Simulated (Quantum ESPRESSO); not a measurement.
GeF4:

```
CELL_PARAMETERS angstrom
-2.74250 2.74250 2.74250
2.74250 -2.74250 2.74250
2.74250 2.74250 -2.74250
ATOMIC_POSITIONS crystal
Ge 0.00000 0.00000 0.00000
F 0.00000 0.65040 0.00000
F 0.00000 0.00000 0.65040
F 0.65040 0.00000 0.00000
F 0.34960 0.34960 0.34960
```

```yaml
Program: Quantum ESPRESSO 7.5
Task: single point
Functional: PBE
Potentials_or_basis: SSSP 1.3 efficiency PBE
Cutoff: 748 eV
Density_cutoff: 5987 eV
k_mesh: 7 × 7 × 7
Occupations: fermi-dirac, width 0.05 eV
Spin: no spin polarisation
```

On this cell: pressure 9.3 GPa; largest force 1.968 eV/Å; band gap on the k mesh 6.20 eV, indirect (least direct gap 6.55 eV).

The same run follows on a disturbed copy (atoms moved at random, drawn with an rms of 0.05 Å):

```xyz
5
Lattice="-2.7425 2.7425 2.7425 2.7425 -2.7425 2.7425 2.7425 2.7425 -2.7425" Properties=species:S:1:pos:R:3 pbc="T T T"
Ge    0.0065    0.0007   -0.0111
F     1.7974   -1.7849    1.7947
F     1.7674    1.8457   -1.7388
F    -1.7767    1.7863    1.7418
F     0.9934    0.8834    0.9342
```

**Question.** What changes?

**Answer.** The energy moves by +19.3 meV/atom; pressure 10.5 GPa; largest force 3.475 eV/Å; band gap on the k mesh 6.22 eV, indirect (least direct gap 6.51 eV).

Forces in eV/Å, atoms in the order of the input:
```
Ge  -0.320 -1.626 -0.460
F   -1.549  1.535 -1.567
F   -0.893 -1.012  0.816
F    0.691 -0.862 -0.769
F    2.071  1.965  1.980
```

Stress tensor (GPa, compression positive):
```
10.64  0.95  3.52
 0.95 10.61  0.46
 3.52  0.46 10.39
```

Caveats: an odd mesh through Γ misses points on the zone boundary, where band edges often lie; forces of over 1 eV/Å show positions far from the minimum, so gaps and moduli don't describe the material at rest (some runs).

Of two timed runs behind this (PBE single point; inputs of 5 atoms), the shorter took 26 s of wall time and the longer 2.9 min, on one thread of Intel Xeon 6975P-C (Granite Rapids). Launch command: `OMP_NUM_THREADS=1 pw.x -in pw.in > pw.out`. The hosts were shared with other jobs, which can slow a run.
